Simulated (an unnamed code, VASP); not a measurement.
## Cd, level by level in two programs

```
CELL_PARAMETERS angstrom
2.97887 0.00000 0.00000
-1.48944 2.57978 0.00000
0.00000 0.00000 5.61765
ATOMIC_POSITIONS crystal
Cd 0.66667 0.33333 0.75000
Cd 0.33333 0.66667 0.25000
```

Single points on this cell with VASP 6.6.1 and the unnamed code. Each row is one pair of runs. Alike in all rows: spin: off; k mesh: 10 × 10 × 5; smearing: fermi-dirac, width 0.05 eV; VASP's potentials, cutoff: VASP PAW PBE potentials, release 64 (Cd), 520 eV.

| level | unnamed code's potentials, cutoff | gap on the k mesh at the Fermi level (eV), VASP | gap on the k mesh at the Fermi level (eV), the unnamed code | pressure (GPa), VASP | pressure (GPa), the unnamed code | largest component of the traceless stress (GPa), VASP | largest component of the traceless stress (GPa), the unnamed code |
| --- | --- | --- | --- | --- | --- | --- | --- |
| PBE | unnamed-code PAW, 420 eV | none | none | 3.2 | 2.9 | 1.31 | 1.18 |
| PBE | unnamed-code PAW earlier set, 620 eV | none | none | 3.2 | 2.9 | 1.31 | 1.18 |
| PBE | SSSP efficiency PAW, 1361 eV | none | none | 3.2 | 2.8 | 1.31 | 1.16 |
| PBE | SPMS NC, 653 eV | none | none | 3.2 | 2.9 | 1.31 | 1.19 |
| PBE | PseudoDojo standard (PBE files), 1388 eV | none | none | 3.2 | 3.0 | 1.31 | 1.18 |
| PBE | PseudoDojo stringent (PBE files), 1633 eV | none | none | 3.2 | 2.9 | 1.31 | 1.17 |
| PBE | unnamed-code NC, 1071 eV | none | none | 3.2 | 2.9 | 1.31 | 1.18 |

Pressure (GPa): the two programs differ by at most 0.38; largest component of the traceless stress (GPa): the two programs differ by at most 0.154.

A gap of «none» marks a metal or a gap that the smearing closes.

Caveats: the pressure holds a Pulay correction of +0.5 GPa for the finite cutoff (unnamed code).

Wall times: PBE single point in the unnamed code (7 runs), 1.7 to 7.2 s each on 1 to 2 threads. They ran on various Arm Neoverse and Intel Xeon processors. The hosts were shared, and the unnamed code was a development build.
